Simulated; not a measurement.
# Sb2S3: gradients before and after relaxing the atoms

Start: a structure deposited in the COD, atoms as given.

Space group Pnma (No. 62); a = 11.3110, b = 3.8389, c = 11.2230 Å.

| site | Wyckoff | site symmetry | x | y | z |
| --- | --- | --- | --- | --- | --- |
| Sb1 | 4c | .m. | 0.4706 | 0.2500 | 0.3260 |
| Sb5 | 4c | .m. | 0.3506 | 0.7500 | 0.0360 |
| S9 | 4c | .m. | 0.2921 | 0.2500 | 0.1918 |
| S13 | 4c | .m. | 0.5498 | 0.7500 | 0.1230 |
| S17 | 4c | .m. | 0.3751 | 0.7500 | 0.4389 |

One atom of each set is listed.

Method: Kohn–Sham DFT, PBE, plane waves and PAW, scalar-relativistic, 420 eV cutoff, Γ-centred 3×7×3 k-points, Fermi–Dirac smearing 0.02 eV.

The largest force at the start is 0.32 eV/Å. Relaxing the ions at fixed cell moves them by 0.033 Å at most (atom 1, Sb) and 0.023 Å rms. End positions:

Sb1 (0.4734, 0.2500, 0.3251)
Sb5 (0.3491, 0.7500, 0.0343)
S9 (0.2911, 0.2500, 0.1907)
S13 (0.5505, 0.7500, 0.1244)
S17 (0.3755, 0.7500, 0.4403)

```
site  moved (Å)                              first shell before                               first shell after  V_zz before (10²¹ V/m²)  η before
 Sb1      0.033     3 S at 2.52–2.54 Å; also 3 S at 3.11–3.16 Å     3 S at 2.55–2.57 Å; also 3 S at 3.09–3.14 Å                   -15.98      0.36
 Sb5      0.026          3 S at 2.46–2.68 Å; also 2 S at 2.85 Å          3 S at 2.49–2.68 Å; also 2 S at 2.85 Å                    -20.2      0.02
  S9      0.017                             3 Sb at 2.52–2.68 Å                             3 Sb at 2.55–2.68 Å                     4.93      0.80
 S13      0.018             1 Sb at 2.46 Å; also 2 Sb at 2.85 Å        1 Sb at 2.49 Å; also 4 Sb at 2.85–3.09 Å                     6.71      0.77
 S17      0.017  2 Sb at 2.54 Å, angle 98°; also 1 Sb at 3.16 Å  2 Sb at 2.57 Å, angle 97°; also 1 Sb at 3.14 Å                   -13.28      0.41
```

(1) How do the gradients change?

Answers

(1) 

| site | V_zz after | η after | change of V_zz |
| --- | --- | --- | --- |
| Sb1 | -14.27 | 0.41 | +1.71 |
| Sb5 | -17.11 | 0.03 | +3.05 |
| S9 | 4.75 | 0.79 | -0.18 |
| S13 | 6.26 | 0.84 | -0.45 |
| S17 | -13.00 | 0.33 | +0.28 |

The largest change of V_zz is on Sb5, from -20.2 to -17.11. In per cent, |V_zz| changes by -15 to -11 on Sb, -7 to -2 on S (all sites that start above 0.5).

Without spin–orbit coupling (the program notes it for Sb) the gradients can shift by some per cent, and by up to a factor of two, as the program warns. With these PAW files V_zz is typically within 2 to 3 % of all-electron values, but misses above 10 % occur on Sb.

Timing: of two timed runs behind this (inputs of 20 atoms), the shorter took 74 s of wall time and the longer 2.9 min, on one thread of Arm Neoverse V2. Launch command: `dft run input.yaml --threads 1 --pin off --max-ram 3072MiB --backend cpu --events-out ev --progress --plain --runs-dir out`. The hosts were shared with other jobs. The program was a development build.
